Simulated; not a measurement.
**TaSeS: convergence with k mesh**

Input of the first run (k mesh 3 × 3 × 2); the others differ in this setting and in those tied to it:

input.yaml

```yaml
crystal:
  lattice:
    - [3.4333277683, 0.0, 0.0]
    - [-1.7166638842, 2.9733490669, 0.0]
    - [0.0, 0.0, 6.39995]
  atoms:
    - { symbol: Ta, position: [0.0, 0.0, 0.010597] }
    - { symbol: Se, position: [0.6666666667, 0.3333333333, 0.743908] }
    - { symbol: S, position: [0.3333333333, 0.6666666667, 0.245495] }
hamiltonian:
  xc: r2scan
  pseudopotentials: { kind: nc, accuracy: standard }
kpoints:
  mp_grid: { grid: [3, 3, 2] }
scf:
  occupations: { method: cold, width: 0.1 }
output:
  forces: true
  stress: true
  eigenvalues: true
```

Potentials or basis: PseudoDojo standard (PBE files).

Command:

```sh
$ dft run input.yaml --threads 2 --pin off --max-ram 5632MiB --backend cpu --events-out ev --progress --plain --runs-dir out
```

The cell comes from a database or a generator and needn't be the stable form of this composition.

Hardware: 2 threads of Arm Neoverse V1, with other jobs on the host.

Q: The values tried are 3 × 3 × 2, 4 × 4 × 2, 5 × 5 × 3, 7 × 7 × 3, 8 × 8 × 4, 10 × 10 × 5, 12 × 12 × 6, 15 × 15 × 7, loosest first. From which on does the pressure stay within 0.1 GPa of the tightest run that finished?

A: From 7 × 7 × 3 on.

```
     k mesh  energy less the tightest run, at zero smearing (meV/atom)  pressure (GPa)  largest force (eV/Å)  SCF cycles  CPU time (s)  peak memory (GiB)
  3 × 3 × 2                                                      38.60           -3.23                 0.372          10            11               0.65
  4 × 4 × 2                                                       0.25           -2.25                 0.821           9            11               0.65
  5 × 5 × 3                                                      -0.94           -2.28                 0.846           9            16               0.66
  7 × 7 × 3                                                       7.85           -2.69                 0.589           8            22               0.67
  8 × 8 × 4                                                       6.00           -2.58                 0.596           8            34               0.71
10 × 10 × 5                                                      -1.28           -2.55                 0.649           8            54               0.76
12 × 12 × 6                                                      -0.25           -2.60                 0.647           8            88               0.88
15 × 15 × 7                                                       0.00           -2.63                 0.634           8           140                1.1
```

Against the tightest run, the energy stays within 1 meV/atom from 12 × 12 × 6 on. Not settled before the last step: the largest force (to 0.005 eV/Å). Meshes of other sizes hit other points, so gaps and Fermi surfaces needn't settle smoothly. The tightest run that finished is the yardstick and may itself not be fully converged.

Caveat, for the tightest run too: the meta-GGA runs on potentials made for a GGA; the potentials were made for another functional, which shifts forces and pressure. The run has no spin-orbit coupling, so splittings on Ta are missing.
